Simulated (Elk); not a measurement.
# TiRh3 (Pm-3m) in Elk: reference runs

Aim: a first look at TiRh3 with PBEsol, on the cell as given and on a disturbed one.

Everything below comes from runs of Elk 11.2.3 (patched build). Logs are shortened: lines on timing, memory, paths and dates and some standing lists are left out, and cuts for length are marked.

## (1) The crystal as given

The structure is cubic, space group Pm-3m (No. 221). The conventional cell has a = 3.822 Å, b = 3.822 Å, c = 3.822 Å, α = 90.00°, β = 90.00°, γ = 90.00°. Around Rh (site symmetry 4/mmm) lie 8 Rh at 2.70 Å and 4 Ti at 2.70 Å. Around Ti (site symmetry m-3m) lie 12 Rh at 2.70 Å.

## (2) Single point, PBEsol

Contents of elk.in:

```
tasks
  0
  33
  43
  53

xctype
  22

rgkmax
  10.0

gmaxvr
  20.0

lmaxapw
  10

lmaxo
  8

nrmtscf
  1.5

nxlo
  2

lorbcnd
  .true.

nempty
  8

epspot
  1e-06

epsengy
  1e-05

maxscl
  120

stype
  3

swidth
  0.001837466

tforce
  .true.

plot3d
  0 0 0
  1 0 0
  0 1 0
  0 0 1
  20 20 20

tshift
  .false.

sppath
  './'

avec
  7.22253324832 0.00000000000 0.00000000000
  0.00000000000 7.22253324832 0.00000000000
  0.00000000000 0.00000000000 7.22253324832

atoms
  2
  'Rh.in'
  3
  0.5000000000 0.5000000000 0.0000000000   0.000 0.000 0.000
  0.5000000000 0.0000000000 0.5000000000   0.000 0.000 0.000
  0.0000000000 0.5000000000 0.5000000000   0.000 0.000 0.000
  'Ti.in'
  1
  0.0000000000 0.0000000000 0.0000000000   0.000 0.000 0.000

ngridk
  7 7 7
```

Contents of Rh.in:

```
 'Rh'                                       : spsymb
 'rhodium'                                  : spname
  -45.0000                                  : spzn
   187585.2511                              : spmass
  0.298142E-06    2.3900    45.1320    600    : rminsp, rmt, rmaxsp, nrmt
  15                                        : nstsp
   1   0   1   2.00000  T                   : nsp, lsp, ksp, occsp, spcore
   2   0   1   2.00000  T
   2   1   1   2.00000  T
   2   1   2   4.00000  T
   3   0   1   2.00000  T
   3   1   1   2.00000  T
   3   1   2   4.00000  T
   3   2   2   4.00000  T
   3   2   3   6.00000  T
   4   0   1   2.00000  F
   4   1   1   2.00000  F
   4   1   2   4.00000  F
   4   2   2   4.00000  F
   4   2   3   4.00000  F
   5   0   1   1.00000  F
   1                                        : apword
    0.1500   0  F                           : apwe0, apwdm, apwve
   0                                        : nlx
   6                                        : nlorb
   0   2                                    : lorbl, lorbord
    0.1500   0  F                           : lorbe0, lorbdm, lorbve
    0.1500   1  F
   1   2                                    : lorbl, lorbord
    0.1500   0  F                           : lorbe0, lorbdm, lorbve
    0.1500   1  F
   2   2                                    : lorbl, lorbord
    0.1500   0  F                           : lorbe0, lorbdm, lorbve
    0.1500   1  F
   0   2                                    : lorbl, lorbord
    0.1500   0  F                           : lorbe0, lorbdm, lorbve
   -3.0301   0  T
   1   2                                    : lorbl, lorbord
    0.1500   0  F                           : lorbe0, lorbdm, lorbve
   -1.8089   0  T
   2   2                                    : lorbl, lorbord
    0.1500   0  F                           : lorbe0, lorbdm, lorbve
   -0.2190   0  T
```

Contents of Ti.in:

```
 'Ti'                                       : spsymb
 'titanium'                                 : spname
  -22.0000                                  : spzn
   87256.20317                              : spmass
  0.426401E-06    2.2100    49.1981    500    : rminsp, rmt, rmaxsp, nrmt
   9                                        : nstsp
   1   0   1   2.00000  T                   : nsp, lsp, ksp, occsp, spcore
   2   0   1   2.00000  T
   2   1   1   2.00000  T
   2   1   2   4.00000  T
   3   0   1   2.00000  F
   3   1   1   2.00000  F
   3   1   2   4.00000  F
   3   2   2   2.00000  F
   4   0   1   2.00000  F
   1                                        : apword
    0.1500   0  F                           : apwe0, apwdm, apwve
   0                                        : nlx
   5                                        : nlorb
   0   2                                    : lorbl, lorbord
    0.1500   0  F                           : lorbe0, lorbdm, lorbve
    0.1500   1  F
   1   2                                    : lorbl, lorbord
    0.1500   0  F                           : lorbe0, lorbdm, lorbve
    0.1500   1  F
   2   2                                    : lorbl, lorbord
    0.1500   0  F                           : lorbe0, lorbdm, lorbve
    0.1500   1  F
   0   2                                    : lorbl, lorbord
    0.1500   0  F                           : lorbe0, lorbdm, lorbve
   -2.2872   0  T
   1   2                                    : lorbl, lorbord
    0.1500   0  F                           : lorbe0, lorbdm, lorbve
   -1.4164   0  T
```

Potentials or basis: APW+lo converged.

The run is started by

```bash
OMP_NUM_THREADS=4 elk
```

INFO.OUT:

```text
┌─────────────────────────┐
│ Elk code version 11.2.3 │
└─────────────────────────┘

All units are atomic (Hartree, Bohr, etc.)

┌─────────────────────────────────────────────────┐
│ Ground-state run starting from atomic densities │
└─────────────────────────────────────────────────┘

Lattice vectors :
   7.222533248       0.000000000       0.000000000
   0.000000000       7.222533248       0.000000000
   0.000000000       0.000000000       7.222533248

Reciprocal lattice vectors :
  0.8699420399       0.000000000       0.000000000
   0.000000000      0.8699420399       0.000000000
   0.000000000       0.000000000      0.8699420399

Unit cell volume      :    376.7633496
Brillouin zone volume :   0.6583713987

Muffin-tin inner radius fraction :   0.1000000000E-01

Nuclei treated as point charges

Species : 1 (Rh)
 parameters loaded from : Rh.in
 name : rhodium
 nuclear charge    :   -45.00000000
 electronic charge :    45.00000000
 atomic mass :    187585.2511
 muffin-tin radius :    2.390000000
 number of radial points in muffin-tin :    897
 inner part over the whole radius :   0.9838473471E-02
 number on inner part of muffin-tin    :    643
 approximate nuclear radius :   0.8524867730E-04
 number of mesh points to nuclear radius :    334
 atomic positions (lattice), magnetic fields (Cartesian) :
  1 :   0.50000000  0.50000000  0.00000000    0.00000000  0.00000000  0.00000000
  2 :   0.50000000  0.00000000  0.50000000    0.00000000  0.00000000  0.00000000
  3 :   0.00000000  0.50000000  0.50000000    0.00000000  0.00000000  0.00000000

Species : 2 (Ti)
 parameters loaded from : Ti.in
 name : titanium
 nuclear charge    :   -22.00000000
 electronic charge :    22.00000000
 atomic mass :    87256.20317
 muffin-tin radius :    2.210000000
 number of radial points in muffin-tin :    749
 inner part over the whole radius :   0.9812009697E-02
 number on inner part of muffin-tin    :    531
 approximate nuclear radius :   0.6805665174E-04
 number of mesh points to nuclear radius :    259
 atomic positions (lattice), magnetic fields (Cartesian) :
  1 :   0.00000000  0.00000000  0.00000000    0.00000000  0.00000000  0.00000000

Total number of atoms per unit cell :    4
Total muffin-tin volume :    216.7682930
 ratio of muffin-tin to unit cell volume :   0.5753433640

Spin treatment :
 spin-unpolarised

Number of Bravais lattice symmetries :   48
Number of crystal symmetries         :   48
Crystal has inversion symmetry
Real symmetric eigensolver will be used

k-point grid :      7     7     7
k-point offset :    0.000000000       0.000000000       0.000000000
k-point set is reduced with full crystal symmetry group
Total number of k-points :       20

Muffin-tin radius times maximum |G+k| :    10.00000000
 using average radius
Maximum |G+k| for APW functions       :    4.264392324
Maximum (1/2)|G+k|²                   :    9.092520947
Maximum |G| for potential and density :    20.00000000
Constant for pseudocharge density :   12
 order of it for each species :   19  19
 order of it for pair densities of each species (exact exchange by exxq0 0: 21) :   19  17
Radial integration step length :    1

G-vector grid sizes :     48    48    48
Number of G-vectors :    50733

Maximum angular momentum used for
 APW functions            :   10
 outer part of muffin-tin :    8
 inner part of muffin-tin :    2

Total nuclear charge    :   -157.0000000
Total core charge       :    94.00000000
Total valence charge    :    63.00000000
Total excess charge     :    0.000000000
Total electronic charge :    157.0000000

Effective Wigner radius, rₛ :   0.8305391885

Number of empty states         :     32
Total number of valence states :     64
Total number of core states    :     94

Conduction state local-orbitals added automatically
Third-order local-orbitals added for an l without core states : F
Total number of local-orbitals :    455

Exchange-correlation functional :     22     0     0
 PBEsol, Phys. Rev. Lett. 100, 136406 (2008)
 gradient requirement :    1
 generalised gradient approximation (GGA)

Smearing type :    3
[... 16 lines left out ...]

Energies :
 Fermi                       :     0.27698635522550
 sum of occupied eigenvalues :     -9064.7829864677
 electron kinetic            :      15792.688870160
 core electron kinetic       :      15293.079047379
 Coulomb                     :     -30546.227547243
 Coulomb potential           :     -24288.002317497
 nuclear-nuclear             :     -2017.8272409013
 electron-nuclear            :     -32825.027581065
 Madelung                    :     -18402.226388494
 xc potential                :     -569.46953913101
 exchange                    :     -440.24901573413
 correlation                 :     -9.2523909495341
 electron entropic           :    -0.80160120044333E-03
 total energy                :     -15203.040885367

Density of states at Fermi energy :    69.69566239
 (states/Hartree/unit cell)
[... 6 lines left out ...]
Charges :
 core                        :    94.00000000
 valence                     :    63.00000000
 interstitial                :    7.367279323
 muffin-tins (core leakage)
  species : 1 (Rh)
   atom 1                    :    43.03149334     ( -0.1038746454E-05)
   atom 2                    :    43.03149334     ( -0.1038746454E-05)
   atom 3                    :    43.03149334     ( -0.1038746454E-05)
  species : 2 (Ti)
   atom 1                    :    20.53824065     ( -0.7370151316E-06)
 total in muffin-tins        :    149.6327207
 total calculated charge     :    156.9999908
 total charge                :    157.0000000
 error                       :   0.9201861161E-05

┌─────────────────┐
│ Loop number : 2 │
└─────────────────┘

Energies :
 Fermi                       :     0.27733587596447
 sum of occupied eigenvalues :     -9064.9526377846
 electron kinetic            :      15793.336873568
 core electron kinetic       :      15293.159957826
 Coulomb                     :     -30547.088105625
 Coulomb potential           :     -24286.989842816
 nuclear-nuclear             :     -2017.8272409013
 electron-nuclear            :     -32827.791332897
 Madelung                    :     -18403.593184218
 xc potential                :     -571.29966853705
 exchange                    :     -440.30164868733
 correlation                 :     -9.2526023571872
 electron entropic           :    -0.81507729853888E-03
 total energy                :     -15203.306298179

Density of states at Fermi energy :    70.98946558
 (states/Hartree/unit cell)
[... 6 lines left out ...]
Charges :
 core                        :    94.00000000
 valence                     :    63.00000000
 interstitial                :    7.333942013
 muffin-tins (core leakage)
  species : 1 (Rh)
   atom 1                    :    43.06525046     ( -0.1038980582E-05)
   atom 2                    :    43.06525046     ( -0.1038980582E-05)
   atom 3                    :    43.06525046     ( -0.1038980582E-05)
  species : 2 (Ti)
   atom 1                    :    20.47030661     ( -0.7370126927E-06)
 total in muffin-tins        :    149.6660580
 total calculated charge     :    156.9999907
 total charge                :    157.0000000
 error                       :   0.9300900444E-05

RMS change in Kohn-Sham potential (target) :   0.2679236543     (  0.1000000000E-05)
Absolute change in total energy (target)   :   0.2654128119     (  0.1000000000E-04)

[... 14 loops left out; their totals and residuals stand in TOTENERGY.OUT and RMSDVS.OUT ...]

┌──────────────────┐
│ Loop number : 17 │
└──────────────────┘

Energies :
 Fermi                       :     0.45058458531792
 sum of occupied eigenvalues :     -9043.8111556731
 electron kinetic            :      15815.418277651
 core electron kinetic       :      15293.626477848
 Coulomb                     :     -30566.130848890
 Coulomb potential           :     -24266.807004227
 nuclear-nuclear             :     -2017.8272409013
 electron-nuclear            :     -32886.660568732
 Madelung                    :     -18432.727346777
 xc potential                :     -592.42242909670
 exchange                    :     -441.73644176310
 correlation                 :     -9.2546918874508
 electron entropic           :    -0.12138556854322E-02
 total energy                :     -15201.704918746

Density of states at Fermi energy :    106.5933870
 (states/Hartree/unit cell)
[... 6 lines left out ...]
Charges :
 core                        :    94.00000000
 valence                     :    63.00000000
 interstitial                :    6.349586535
 muffin-tins (core leakage)
  species : 1 (Rh)
   atom 1                    :    43.56003699     ( -0.1044073851E-05)
   atom 2                    :    43.56003699     ( -0.1044073851E-05)
   atom 3                    :    43.56003699     ( -0.1044073851E-05)
  species : 2 (Ti)
   atom 1                    :    19.97030250     ( -0.7372047683E-06)
 total in muffin-tins        :    150.6504135
 total calculated charge     :    156.9999828
 total charge                :    157.0000000
 error                       :   0.1722718736E-04

RMS change in Kohn-Sham potential (target) :   0.7121610745E-07 (  0.1000000000E-05)
Absolute change in total energy (target)   :   0.7543088941E-05 (  0.1000000000E-04)

Convergence targets achieved

┌──────────────────┐
│ Loop number : 18 │
└──────────────────┘

Energies :
 Fermi                       :     0.45058460166933
 sum of occupied eigenvalues :     -9043.8111504789
 electron kinetic            :      15815.418281030
 core electron kinetic       :      15293.626482163
 Coulomb                     :     -30566.130848668
 Coulomb potential           :     -24266.807007021
 nuclear-nuclear             :     -2017.8272409013
 electron-nuclear            :     -32886.660565359
 Madelung                    :     -18432.727345157
 xc potential                :     -592.42242448801
 exchange                    :     -441.73644168962
 correlation                 :     -9.2546918859287
 electron entropic           :    -0.12138562827248E-02
 total energy                :     -15201.704915069

Density of states at Fermi energy :    106.5934299
 (states/Hartree/unit cell)
[... 6 lines left out ...]
Charges :
 core                        :    94.00000000
 valence                     :    63.00000000
 interstitial                :    6.349586528
 muffin-tins (core leakage)
  species : 1 (Rh)
   atom 1                    :    43.56003693     ( -0.1044074352E-05)
   atom 2                    :    43.56003693     ( -0.1044074352E-05)
   atom 3                    :    43.56003693     ( -0.1044074352E-05)
  species : 2 (Ti)
   atom 1                    :    19.97030268     ( -0.7372052924E-06)
 total in muffin-tins        :    150.6504135
 total calculated charge     :    156.9999828
 total charge                :    157.0000000
 error                       :   0.1722718278E-04

┌──────────────────────────────┐
│ Self-consistent loop stopped │
└──────────────────────────────┘

Wrote STATE.OUT

Warning : forces can be off the total's slope at a low rgkmax or by a GGA

Forces :
 species :    1 (Rh)
  atom :    1
   Hellmann-Feynman          :     0.00000000    0.00000000    0.00000000
   IBS                       :    -0.00000000   -0.00000000    0.00000000
   total force               :    -0.00000000   -0.00000000    0.00000000
   total magnitude           :     0.00000000
  atom :    2
   Hellmann-Feynman          :     0.00000000    0.00000000    0.00000000
   IBS                       :    -0.00000000   -0.00000000    0.00000000
   total force               :    -0.00000000   -0.00000000    0.00000000
   total magnitude           :     0.00000000
  atom :    3
   Hellmann-Feynman          :    -0.00000000    0.00000000    0.00000000
   IBS                       :     0.00000000   -0.00000000    0.00000000
   total force               :    -0.00000000   -0.00000000    0.00000000
   total magnitude           :     0.00000000
 species :    2 (Ti)
  atom :    1
   Hellmann-Feynman          :    -0.00000000    0.00000000    0.00000000
   IBS                       :     0.00000000    0.00000000    0.00000000
   total force               :     0.00000000    0.00000000    0.00000000
   total magnitude           :     0.00000000
```

Run time: 59 s. Hardware: 4 threads of Arm Neoverse V2, shared host; peak memory 0.43 GiB.

Results:

```yaml
Free_energy: -413659.4640 eV
Band_gap_on_the_k_mesh: none (metal or under the smearing width)
Density_of_states_at_the_Fermi_level: 3.92 states/eV per cell
```

(Continued in part 2 of 2.)
